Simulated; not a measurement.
# TaN under compression and expansion

```xyz
2
Lattice="2.9399 0.0000 0.0000 -1.4700 2.5461 0.0000 0.0000 0.0000 2.8902" Properties=species:S:1:pos:R:3 pbc="T T T"
Ta    0.0000    0.0000    1.4451
N     1.4700    0.8487    0.0000
```

Structure from Materials Project entry mp-1459 (possibly hypothetical), not relaxed further.

No spin–orbit coupling, which matters for the heavy atoms here.

Methods: DFT, r2SCAN, all-electron LAPW, scalar-relativistic; DFT, r2SCAN, PAW with the program's default frozen-core files, scalar-relativistic.

For LAPW: a Γ-centred 13×13×11 k mesh, Fermi–Dirac smearing of 0.05 eV, basis error target 1 meV/atom, no spin polarisation. PAW takes a cutoff of 500 eV at this cell (files made with PBE, cores remade for this functional). The runs share mesh, smearing and spin set-up. Plane-wave (PAW) pressures include the program's estimate of the Pulay term.

The cell above is scaled evenly, with fractional coordinates and shape held.

```tsv
V/V(cell)	V (Å³/atom)	P, LAPW (GPa)	P, PAW (GPa)	free energy over the lowest listed, PAW (meV/atom)
0.9405	10.173	22.98	23.12	40.5
0.9800	10.601	5.87	5.82	2.7
1.0000	10.817	-1.53	-1.64	0.0
1.0200	11.033	-8.18	-8.35	6.8
1.0600	11.466	-19.55	-19.80	45.4
```

(1) What do Birch–Murnaghan fits to the pressures give?

Answers

(1) LAPW: V0 = 10.77 Å³/atom, B0 = 357 GPa, B0′ = 4.3; PAW: V0 = 10.77 Å³/atom, B0 = 361 GPa, B0′ = 4.3.

Time and hardware: 10 timed runs behind this (inputs of 2 atoms) took 15 s to 2 min of wall time each (median 73 s), on one thread (processor not recorded). The program was a development build.
